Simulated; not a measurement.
# YSe: course of a relaxation

These are results of DFT PBE, scalar-relativistic, plane waves, PAW, not measurements. (420 eV cutoff, 12×12×12 k-mesh, Gaussian smearing of 0.10 eV, no spin polarisation)

What was changed in YS: S → Se on all its sites, cell and atoms relaxed.

A cell with an odd number of electrons and no spin polarisation is a metal by construction and may be lower with spin.

Input:

```yaml
crystal:
  lattice:
    - [0.0, 2.8606197151, 2.8606197151]
    - [2.8606197151, 0.0, 2.8606197151]
    - [2.8606197151, 2.8606197151, 0.0]
  atoms:
    - { symbol: "Y", position: [0.5, 0.5, 0.5] }
    - { symbol: Se, position: [0.0, 0.0, 0.0] }
basis:
  ecutwfc: 420
kpoints:
  mp_grid: { grid: [12, 12, 12] }
hamiltonian:
  xc: pbe
scf:
  occupations: { method: gaussian, width: 0.1 }
output:
  forces: true
  stress: true
  eigenvalues: true
relax:
  adjacent_minimum: "off"
  f_tol: 0.01
  max_steps: 60
  cell: { stress_tol: 0.1 }
```

F is the free energy. Steps run on the plane waves of an earlier cell, but the last one, and at times one on the way, on a freshly chosen basis, so a repeated geometry can differ a little in energy.

Steps:

| step | F − F(1) (eV) | largest force component (eV/Å) | V (Å³/atom) | P (GPa) |
| --- | --- | --- | --- | --- |
| 1 | 0.0000 | 0.000 | 23.409 | 2.08 |
| 2 | 0.0025 | 0.000 | 24.720 | -2.16 |
| 3 | -0.0075 | 0.000 | 24.033 | -0.10 |
| 4 | -0.0075 | 0.000 | 24.033 | -0.10 |

Relaxed structure:

```xyz
2
Lattice="0.0000 2.8858 2.8858 2.8858 0.0000 2.8858 2.8858 2.8858 0.0000" Properties=species:S:1:pos:R:3 pbc="T T T"
Y     2.8858    2.8858    2.8858
Se    0.0000    0.0000    0.0000
```

The structure is cubic, space group Fm-3m (No. 225). Conventional cell: a = 5.772 Å, b = 5.772 Å, c = 5.772 Å, α = 90.00°, β = 90.00°, γ = 90.00°. Y (site symmetry m-3m) has 6 Se at 2.89 Å as nearest neighbours. Se (site symmetry m-3m) is surrounded by 6 Y at 2.89 Å.

The run converged. The run took of the order of 16 core-seconds.